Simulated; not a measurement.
Space group R-3m:H (No. 166). a = 3.216 Å, b = 3.216 Å, c = 17.030 Å, α = 90.00°, β = 90.00°, γ = 120.00°
```
atom site symmetry x y z
  Sc    3b       -3m  0.6667  0.3333  0.8333
  Cu    3a       -3m  0.0000  0.0000  0.0000
   O    6c        3m  0.3333  0.6667  0.7736
```

Equation of state of this ScCuO$_{2}$ structure (not necessarily the ground state), with shape and atoms relaxed at each volume where symmetry leaves them free. Method: DFT r2SCAN, scalar-relativistic, plane waves, PAW.

Settings: cutoff 500 eV, Γ-centred mesh 12×12×12 on the computed 4-atom cell, Gaussian smearing of 0.02 eV; no spin polarisation.

```json
{"V (Å³/atom)": "11.185", "E − E(largest V) (meV/atom)": "51.77", "P (GPa)": "23.32", "gap on mesh (eV)": "2.29"}
{"V (Å³/atom)": "11.567", "E − E(largest V) (meV/atom)": "5.01", "P (GPa)": "16.16", "gap on mesh (eV)": "2.36"}
{"V (Å³/atom)": "11.948", "E − E(largest V) (meV/atom)": "-25.88", "P (GPa)": "9.97", "gap on mesh (eV)": "2.41"}
{"V (Å³/atom)": "12.329", "E − E(largest V) (meV/atom)": "-43.08", "P (GPa)": "4.62", "gap on mesh (eV)": "2.44"}
{"V (Å³/atom)": "12.710", "E − E(largest V) (meV/atom)": "-48.44", "P (GPa)": "0.01", "gap on mesh (eV)": "2.47"}
{"V (Å³/atom)": "13.092", "E − E(largest V) (meV/atom)": "-43.58", "P (GPa)": "-3.99", "gap on mesh (eV)": "2.48"}
{"V (Å³/atom)": "13.473", "E − E(largest V) (meV/atom)": "-29.90", "P (GPa)": "-7.43", "gap on mesh (eV)": "2.48"}
{"V (Å³/atom)": "13.982", "E − E(largest V) (meV/atom)": "0.00", "P (GPa)": "-11.29", "gap on mesh (eV)": "2.47"}
```

Problem. Fit a third-order Birch–Murnaghan equation to E(V).

Solution. V0 = 12.71 Å³/atom, B0 = 143 GPa, B0' = 3.9.

The gaps are read on the mesh, which can miss the band edges, so they can be too wide.

Cost: 8 runs of about 11 core-minutes in all, on Intel Xeon Platinum 8488C (Sapphire Rapids) (shared hosts).